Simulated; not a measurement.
Sr2SnO4 (I4/mmm) from LDA to hybrids

All numbers come from a PAW code. (Simulation; no magnetic order is allowed.)

The cell is a 7-atom cell of Sr2SnO4 started from a crystallographic database; cell and atoms were relaxed with r2SCAN. The symmetry is I4/mmm (No. 139, tetragonal); a = 4.057 Å, c = 12.623 Å in the conventional setting, 14.84 Å³ an atom. Sr has 9 O at 2.40–2.88 Å; Sn has 6 O at 2.03–2.06 Å; O has 1 Sn at 2.06 Å and 5 Sr at 2.40–2.88 Å; O has 2 Sn at 2.03 Å and 4 Sr at 2.74 Å.

```cif
data_structure
_symmetry_space_group_name_H-M 'P 1'
_symmetry_Int_Tables_number 1
_cell_length_a 6.9326
_cell_length_b 6.9326
_cell_length_c 6.9326
_cell_angle_alpha 145.974
_cell_angle_beta 145.974
_cell_angle_gamma 48.886
_cell_volume 103.87
loop_
_atom_site_label
_atom_site_type_symbol
_atom_site_fract_x
_atom_site_fract_y
_atom_site_fract_z
_atom_site_occupancy
Sr1 Sr 0.35368 0.35368 0.00000 1
Sr2 Sr 0.64632 0.64632 0.00000 1
Sn1 Sn 0.00000 0.00000 0.00000 1
O1 O 0.16332 0.16332 0.00000 1
O2 O 0.83668 0.83668 0.00000 1
O3 O 0.00000 0.50000 0.50000 1
O4 O 0.50000 0.00000 0.50000 1
```

Relaxed lattice by functional, symmetry kept:
```tsv
functional	k mesh	a (Å)	c (Å)	volume (Å³/atom)
PBE	8×8×8	4.114	12.667	15.31
r2SCAN	8×8×8	4.057	12.623	14.84
PBEsol	8×8×8	4.059	12.521	14.74
LDA	8×8×8	4.013	12.405	14.27
```

On this one geometry the levels give:
```
       level  k mesh  gap (eV)      kind  edges  least direct gap (eV)        rough cost
         LDA   8×8×8      2.78  indirect  X → Γ                   3.17   24 core-seconds
         PBE   8×8×8      2.93  indirect  X → Γ                   3.31   30 core-seconds
     PBE+SOC   8×8×8      2.94  indirect  X → Γ                   3.30  2.4 core-minutes
      r2SCAN   8×8×8      3.58  indirect  X → Γ                   3.96   40 core-seconds
       HSE06   6×6×6      4.51  indirect  X → Γ                   4.89   17 core-minutes
    DDH-PBE0   6×6×6      5.28  indirect  X → Γ                   5.65   20 core-minutes
        PBE0   6×6×6      5.24  indirect  X → Γ                   5.61   16 core-minutes
Hartree-Fock   6×6×6     13.11  indirect  X → Γ                  13.48   19 core-minutes
```
PBE: smearing of 0.02 eV; the others have fixed occupations.
Wave cutoffs: 420 eV, 500 eV (r2SCAN).
Costs come from shared machines and give only the order; PBE's includes the band path. The runs had 4 threads of Arm Neoverse V1, on a shared host.

The HSE06 gap is indirect, 4.51 eV (X to Γ), below the direct gap of 4.89 eV at Γ. Spin-orbit coupling changes the PBE gap by 0.00 eV, to 2.94 eV.

r2SCAN covers 41 % of the step from PBE to HSE06, while HSE06 needs about 23 times r2SCAN's cost (on a coarser mesh). For gaps to 0.1 eV, spin-orbit coupling (up to 0.01 eV here) can be left out. All these functionals give a gap of the same kind, indirect.

PBE (ground state on 8×8×8): ε∞: 3.91 along x and y, 3.98 along z. Born charges, averaged over directions: Sr +2.48, Sn +4.06, O -2.27 to -2.24 e.

Only the levels marked +SOC include spin-orbit coupling.
